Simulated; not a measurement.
The system is LiMnO2.

```xyz
4
Lattice="2.7204 -1.4049 0.0000 2.7204 1.4049 0.0000 -2.3677 0.0000 4.8063" Properties=species:S:1:pos:R:3 pbc="T T T"
Mn    0.0000    0.0000    0.0000
O    -0.3255    0.0000    3.6827
O     3.3985    0.0000    1.1235
Li    1.5365    0.0000    2.4031
```

The cell comes from a database or a generator and needn't be the stable form of this composition.

```yaml
Program: an electronic-structure code
Task: single point
Functional: PBE
Potentials_or_basis: built-in PAW
Cutoff: "420 eV (not typed: the program's choice for these potentials)"
k_mesh: 11 × 11 × 6
Occupations: fermi-dirac, width 0.05 eV
Spin: collinear spin, ferromagnetic start
Starting_moments: "[4.0, 0.0, 0.0, 0.0] μB"
```

On this cell: pressure 4.4 GPa; largest force 0.136 eV/Å; net moment 4.00 μB per cell; site moments Mn +3.14; O +0.13; Li +0.00 μB; band gap on the k mesh 0.35 eV, indirect (least direct gap 0.45 eV).

The same run follows on a disturbed copy (atoms moved at random, drawn with an rms of 0.05 Å):

```
Mn O Li
1.0
     2.72037   -1.40494    0.00000
     2.72037    1.40494    0.00000
    -2.36769    0.00000    4.80626
Mn O Li
1 2 1
Direct
  0.99458 0.01545 0.01344
  0.26960 0.26268 0.76299
  0.74039 0.71930 0.23777
  0.49984 0.49014 0.50280
```

Task: What changes?

Result: The energy moves by +18.6 meV/atom; pressure 3.0 GPa; largest force 1.724 eV/Å; net moment 4.00 μB per cell; site moments Mn +3.08; O +0.12, +0.13; Li +0.00 μB; band gap on the k mesh 0.33 eV, indirect (least direct gap 0.43 eV).

Forces in eV/Å, atoms in the order of the input:
```
Mn  -0.482 -0.669 -1.514
O    0.436  0.144  0.836
O    0.025  0.525  0.368
Li   0.020  0.001  0.310
```

Stress tensor (GPa, compression positive):
```
 4.10  0.90 -1.42
 0.90  3.04  1.43
-1.42  1.43  1.86
```

Caveats: odd divisions of the mesh miss points on the zone boundary, where band edges often lie, so the gap on the mesh can be too wide; a cell with one magnetic atom can't hold antiferromagnetic order, which such compounds often take.

A k mesh can miss the band edges.

Timing: of two timed runs behind this (PBE single point; inputs of 4 atoms), the shorter needed 11 s of wall time and the longer 32 s, on 2 threads of AMD EPYC 7B13 (Zen 3). Launch command: `dft run input.yaml --threads 2 --pin off --max-ram 5120MiB --backend cpu --events-out ev --progress --plain --runs-dir out`. The hosts were shared with other jobs. The program was a development build.
